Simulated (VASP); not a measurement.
Crystal: SiO2.

```
Si O
1.0
     5.01000    0.00000    0.00000
    -2.50500    4.33879    0.00000
     0.00000    0.00000    5.47000
Si O
3 6
Cartesian
  2.3377 0.0000 1.8233
  -1.1688 2.0245 3.6467
  1.3362 2.3143 0.0000
  1.6723 0.8131 0.7040
  3.4697 1.0417 2.5273
  2.3730 2.4840 4.3507
  -0.1320 1.8548 4.7660
  -0.8327 3.5257 2.9427
  0.9647 3.2970 1.1193
```

| Property | Result |
| --- | --- |
| Program | VASP 6.6.1 |
| Task | relaxation of cell and atoms |
| Functional | PBEsol |
| Potentials or basis | VASP PAW PBE potentials, release 64 (Si, O) |
| Cutoff | 600 eV |
| k mesh | 6 × 6 × 4 |
| Occupations | gaussian, width 0.02 eV |
| Spin | no spin polarisation |

At the start: pressure 7.8 GPa; volume 13.21 Å³/atom.

**Question.** Where does the relaxation end?

**Answer.** Over 48 steps the energy falls by 194.6 meV/atom and the volume is 12.80 Å³/atom (-3.1 %); space group P3_121 (No. 152, to 0.05 Å).

Step by step:
| step | energy change (eV) | largest force (eV/Å) | pressure (GPa) | volume (Å³) |
| --- | --- | --- | --- | --- |
| 1 | 0.0000 | 5.2577 | 7.82 | 118.90 |
| 3 | -0.8790 | 1.7044 | 0.46 | 122.00 |
| 5 | -1.4369 | 0.9166 | -1.72 | 123.99 |
| 7 | -1.5737 | 1.2098 | 6.13 | 119.20 |
| 9 | -1.6958 | 0.4501 | 1.22 | 121.84 |
| 11 | -1.7101 | 0.1098 | 0.01 | 122.41 |
| 13 | -1.7135 | 0.1262 | 0.30 | 121.65 |
| 15 | -1.7148 | 0.0511 | 0.29 | 121.61 |
| 17 | -1.7155 | 0.0683 | 0.39 | 121.43 |
| 19 | -1.7168 | 0.0802 | -0.25 | 121.30 |
| 21 | -1.7178 | 0.0768 | -0.06 | 121.29 |
| 23 | -1.7195 | 0.3017 | -0.02 | 120.83 |
| 25 | -1.7199 | 0.2442 | -0.02 | 120.93 |
| 27 | -1.7213 | 0.2297 | -0.02 | 120.83 |
| 29 | -1.7263 | 0.1709 | -0.04 | 120.41 |
| 31 | -1.7350 | 0.1458 | -0.60 | 118.72 |
| 33 | -1.7404 | 0.2855 | 0.23 | 117.27 |
| 35 | -1.7476 | 0.1052 | 0.44 | 116.27 |
| 37 | -1.7498 | 0.1065 | 0.60 | 115.35 |
| 39 | -1.7512 | 0.0223 | -0.08 | 115.29 |
| 41 | -1.7513 | 0.0211 | -0.03 | 115.27 |
| 43 | -1.7515 | 0.0340 | 0.13 | 115.11 |
| 45 | -1.7515 | 0.0055 | 0.05 | 115.16 |
| 47 | -1.7515 | 0.0063 | 0.04 | 115.17 |
| 48 | -1.7515 | 0.0036 | 0.01 | 115.18 |

Final structure:
```
Si O
1.0
     4.94479    0.00000    0.00000
    -2.47240    4.28232    0.00000
     0.00000    0.00000    5.43951
Si O
3 6
Direct
  0.53075 0.00000 0.33333
  0.00000 0.53075 0.66667
  0.46925 0.46925 0.00000
  0.41256 0.14393 0.11779
  0.85607 0.26863 0.45113
  0.73137 0.58744 0.78446
  0.14393 0.41256 0.88221
  0.26863 0.85607 0.54887
  0.58744 0.73137 0.21554
```

Caveat: the PAW data sets were made with another functional, which shifts forces and pressure a little.

The PBEsol cell relaxation behind this (9 atoms in its input) took 33 min of wall time on one MPI rank of Intel Xeon 6975P-C (Granite Rapids). The command was `mpirun -np 1 vasp_std > vasp.out`. The host was shared, so the time is rough.
